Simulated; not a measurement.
Al2HgS4 (I-4) from a database structure was relaxed with 4 functionals, cell and atoms free, the symmetry of the start kept (meshes: PBE 6×6×6, r2SCAN 6×6×6, PBEsol 6×6×6, LDA 6×6×6). No spin polarisation and no zero-point or thermal motion.

The r2SCAN result:
Space group I-4 (No. 82). a = 5.580 Å, b = 5.580 Å, c = 10.235 Å, α = 90.00°, β = 90.00°, γ = 90.00°
```tsv
atom	site	symmetry	x	y	z
Al	2d	-4..	0.5000	0.0000	0.2500
Al	2b	-4..	0.5000	0.5000	0.0000
Hg	2a	-4..	0.0000	0.0000	0.0000
S	8g	1	0.2331	0.7800	0.3648
```

The symmetry is I-4 (No. 82, tetragonal); conventional cell a = 5.580 Å, c = 10.235 Å, 22.76 Å³ an atom. Al has 4 S at 2.26 Å; Hg has 4 S at 2.56 Å; S has 2 Al at 2.26 Å and 1 Hg at 2.56 Å.

**Question.** Order the functionals by the relaxed volume, smallest first.
A. r2SCAN
B. PBEsol
C. PBE
D. LDA

**Answer.** D (21.33 Å³/atom), B (22.12 Å³/atom), A (22.76 Å³/atom), C (23.38 Å³/atom).

**Question.** What lattice does PBE give?

**Answer.** a = 5.629 Å, c = 10.327 Å; the volume differs by +2.7 % from r2SCAN's. Al is surrounded by 4 S at 2.28 Å; Hg is surrounded by 4 S at 2.59 Å (further sites aren't listed).

**Question.** What lattice does LDA give?

**Answer.** a = 5.428 Å, c = 10.137 Å; the volume differs by -6.3 % from r2SCAN's. Al is surrounded by 4 S at 2.25 Å; Hg is surrounded by 4 S at 2.51 Å (further sites aren't listed).

**Question.** Held at the r2SCAN cell, what mean stress does LDA find, and does its sign point to its own minimum?

**Answer.** Yes. LDA -2.53 GPa, and its relaxed volume is -6.3 % from r2SCAN's. Compression counts positive, so a positive stress asks for a larger cell.

Wall-clock times with 7 atoms in the input: LDA single point, 8.1 s; PBE band structure, 12 s; PBE relaxation, 22 s; LDA relaxation, 24 s; PBEsol relaxation, 31 s; r2SCAN relaxation, 46 s. They ran on 2 threads of AMD EPYC 7R13 (Zen 3). Launch command: `dft run input.yaml --threads 2 --pin off --max-ram 29491MiB --backend cpu --events-out ev --progress --plain --runs-dir out`. The times give a sense of scale, and aren't a controlled comparison. The hosts were shared, so the times are rough. The program was a development build.
